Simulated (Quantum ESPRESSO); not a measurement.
## PtS2: equation of state with r2SCAN

Crystal: PtS2.

```
Pt S
1.0
     3.54320    0.00000    0.00000
    -1.77160    3.06850    0.00000
     0.00000    0.00000    5.03880
Pt S
1 2
Direct
  0.00000 0.00000 0.00000
  0.66667 0.33333 0.77300
  0.33333 0.66667 0.22700
```

```json
{
  "Program": "Quantum ESPRESSO 7.5",
  "Task": "equation of state",
  "Functional": "r2SCAN",
  "Potentials or basis": "SG15 PBE 1.2",
  "Cutoff": "952 eV",
  "Density cutoff": "3810 eV",
  "k mesh": "6 × 6 × 4",
  "Occupations": "fermi-dirac, width 0.05 eV",
  "Spin": "no spin polarisation",
  "Symmetry": "off",
  "Mixing beta": "0.5",
  "Most SCF iterations": "120",
  "SCF threshold": "1e-08 Ry"
}
```

```yaml
Equilibrium_volume: "19.40 Å³/atom (rough: see the caveat)"
Bulk_modulus_at_fixed_shape_and_positions: 136 GPa (rough)
```

Energy against volume, from the lowest point:
| volume (Å³/atom) | energy (meV/atom) |
| --- | --- |
| 17.165 | 137.49 |
| 17.531 | 92.41 |
| 17.896 | 57.48 |
| 18.261 | 31.67 |
| 18.626 | 14.04 |
| 18.992 | 3.73 |
| 19.357 | 0.00 |

All runs of the series together: 34 min on 2 threads of Arm Neoverse V1, with other jobs on the host.

Caveat: the potentials were made for another functional, which shifts forces and pressure; the minimum lies near or beyond the end of the volumes run; the cell was scaled at fixed shape and fractional positions, which overstates the stiffness of a crystal with free parameters, most of all of layers and chains. Spin-orbit coupling is left out, which matters for the levels of Pt.
